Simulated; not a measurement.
BaF2 with a Ba vacancy: Gradients around a point defect

Defect: a Ba vacancy, cell charge -2, 23 atoms; a supercell of BaF2 (fluorite type, Fm-3m) built from a Materials Project structure (computed, not necessarily an observed phase), with the ions relaxed around the defect (PBE).

Space group Fm-3m (No. 225); a = 12.4515 Å.

```
site  Wyckoff  site symmetry       x       y       z
 Ba1      24d           m.mm  0.2500  0.2500  0.0000
 Ba7       4b           m-3m  0.5000  0.5000  0.5000
  F8      32f            .3m  0.1380  0.1380  0.1380
 F11      32f            .3m  0.6216  0.3784  0.3784
```

One atom of each set is listed; the run and its k-mesh use a cell of 23 atoms with edges of 8.80, 8.80, 8.80 Å.

The vacancy sits at fractional position (0.0000, 0.0000, 0.0000).

Computed with an electronic-structure code: DFT, PBE, plane waves and PAW, scalar-relativistic, 420 eV cutoff, Γ-centred 3×3×3 k-points, Fermi–Dirac smearing 0.01 eV, cell charge -2.

Conventions: |V_zz| ≥ |V_yy| ≥ |V_xx|, η = (V_xx − V_yy)/V_zz, C_Q = eQV_zz/h.

Moments used: Q(137Ba) = 236.0 mb. A dash for C_Q marks nuclei without such a moment.

Problem. What gradients do the nuclei at and around the defect feel?

Solution. The run is not spin-polarised.

```
site  atoms alike  distance (Å)  to the next image (Å)  V_zz (10²¹ V/m²)     η  C_Q (MHz)
  F8            8          2.98                   6.60             -0.94  0.00          –
 Ba1            6          4.40                   4.40              6.55  0.95       37.4
 F11            8          5.18                   5.18             -0.67  0.00          –
 Ba7            1          6.23                   6.23              0.00     –          0
```

In the pure host every site is cubic and has no gradient, so all of these come from the defect and its images.

The defect repeats with the cell of 23 atoms, so it feels its images. Ba1, F11 and Ba7 lie about as near to a second image as to the first, so V_zz and η there (zeros too) aren't those beside a lone defect. A uniform background compensates the cell's charge. Without spin–orbit coupling (the program notes it for Ba) the gradients can shift by some per cent, and by up to a factor of two, as the program warns. Where η is near 1 the sign of V_zz means little.

The relaxation (4 steps) took 98 s of wall time (98 s of CPU time) and 0.8 GiB at its peak, on 1 thread of Arm Neoverse N1 (aarch64; 8 cores open to the job, memory cap 2.5 GiB, no GPU), a shared host with a load of 0.4 a core.
